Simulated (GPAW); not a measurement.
## WO3 in GPAW: the effect of Hubbard term

The system is WO3.

```
W O
1.0
     3.80620    0.00000    0.00000
     0.00000    3.80620    0.00000
     0.00000    0.00000    3.80620
W O
1 3
Direct
  0.00000 0.00000 0.00000
  0.50000 0.00000 0.00000
  0.00000 0.50000 0.00000
  0.00000 0.00000 0.50000
```

The cell comes from a database or a generator and needn't be the stable form of this composition.

Alike in all runs:

```yaml
Program: GPAW 26.7.0
Task: dielectric tensor
Functional: PBE
Potentials_or_basis: GPAW PAW data sets (gpaw-data 1.2.1)
Cutoff: 600 eV
Basis: pw
k_mesh: 6 × 6 × 6
Occupations: fermi-dirac, width 0.001 eV
Spin: no spin polarisation
Response_ecut: 80 eV
Maxiter: 150
Response_k_mesh: 11 × 11 × 11
Response_bands: 56
Kernels: "[\"RPA\"]"
Coarser_k_mesh: 11 × 11 × 11
```

Problem. One run gave: gap on the mesh 1.35 eV; dielectric constant 5.83 mean. Which Hubbard term did it use?
A. W d U = 6.0 eV
B. W d U = 4.0 eV
C. none
D. W d U = 2.0 eV

Solution. A.

```csv
Hubbard term,gap on the mesh (eV),dielectric constant (mean)
none,0.61,7.81
W d U = 2.0 eV,0.80,7.10
W d U = 4.0 eV,1.05,6.44
W d U = 6.0 eV,1.35,5.83
```

Caveats: the long-wavelength limit can be off by several per cent where d states take part; spin-orbit coupling is left out, which moves the levels of the heavy elements; an odd mesh through Γ misses points on the zone boundary, where band edges often lie; response on these states lacks terms of the Hamiltonian (some runs); the gap is small at this level, which inflates the dielectric constant (some runs).

A gap of «none» marks a metal or a gap under the smearing width.

Timing: 4 timed runs behind this (inputs of 4 atoms) needed 1.9 to 3.2 min of wall time each, on one thread of Arm Neoverse V1 or Intel Xeon Platinum 8581C (Emerald Rapids). The hosts were shared, so the times are rough.
